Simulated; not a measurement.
Runs of the program on YSb. It takes space group Fm-3m (No. 225, cubic). Conventional cell: a = 6.190 Å, b = 6.190 Å, c = 6.190 Å, α = 90.00°, β = 90.00°, γ = 90.00°. Sb (site symmetry m-3m) is surrounded by 6 Y at 3.10 Å. Y (site symmetry m-3m) is surrounded by 6 Sb at 3.10 Å.

```tsv
level	pressure (GPa)	relaxed volume (Å³/atom)
PBEsol	0.0	28.63
RPBE	0.0	(a)
BLYP	0.0	(b)
LDA	0.0	27.85
revPBE	0.0	30.50
```

Alike in all rows: task relaxation of cell and atoms; potentials or basis all-electron LAPW, scalar-relativistic; no spin polarisation; cell relaxed; k mesh 8 × 8 × 8; smearing fermi-dirac 0.05 eV; basis error allowed 0.001 eV/atom.

Task: Estimate the missing entries.

Result: (a) 30.71; (b) 31.39.

Runs at the PBE level aren't shown here.

Timing: 5 timed runs behind this (inputs of 2 atoms) took 7.1 to 9.3 s of wall time each (median 8.6 s), on one thread of AMD EPYC 9R45 (Zen 5). The hosts were shared, so the times are rough. The program was a development build.
